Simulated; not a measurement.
## HfS2: the effect of functional

The system is HfS2.

```
Hf S
1.0
     3.56536    0.00000    0.00000
    -1.78268    3.08770    0.00000
     0.00000    0.00000    5.93194
Hf S
1 2
Direct
  0.00000 0.00000 0.00000
  0.33333 0.66667 0.23605
  0.66667 0.33333 0.76395
```

The cell is a database's computed one.

The cell isn't the ideal one: volume scaled by 0.94.

Alike in all runs:

| Quantity | Value |
| --- | --- |
| Program | unnamed code |
| Task | single point |
| Potentials or basis | all-electron LAPW, scalar-relativistic |
| Cutoff | 246 eV (chosen from the basis error) |
| Basis error allowed | 0.002 eV/atom |
| k mesh | 8 × 8 × 5 |
| Occupations | fermi-dirac, width 0.05 eV |
| Spin | no spin polarisation |

Problem. One run gave: gap on the mesh 1.44 eV; pressure 7.8 GPa; largest force 0.92 eV/Å. Which functional did it use?
A. PBEsol
B. LDA
C. r2SCAN

Solution. C.

```csv
functional,gap on the mesh (eV),pressure (GPa),largest force (eV/Å)
LDA,0.97,2.2,0.59
PBEsol,1.03,4.9,0.80
r2SCAN,1.44,7.8,0.92
```

Caveats: spin-orbit coupling is left out, which moves the levels of the heavy elements; an odd mesh through Γ misses points on the zone boundary, where band edges often lie; this functional lacks dispersion, which binds the layers, so the pressure and a relaxed spacing across them are unreliable (some runs).

Wall times with 3 atoms in the input: PBEsol single point, 3.8 s; LDA single point, 3.9 s; r2SCAN single point, 4.9 s. They ran on 2 threads of AMD EPYC 9R45 (Zen 5). The times give a sense of scale, and aren't a controlled comparison. The hosts were shared, so the times are rough. The program was a development build.
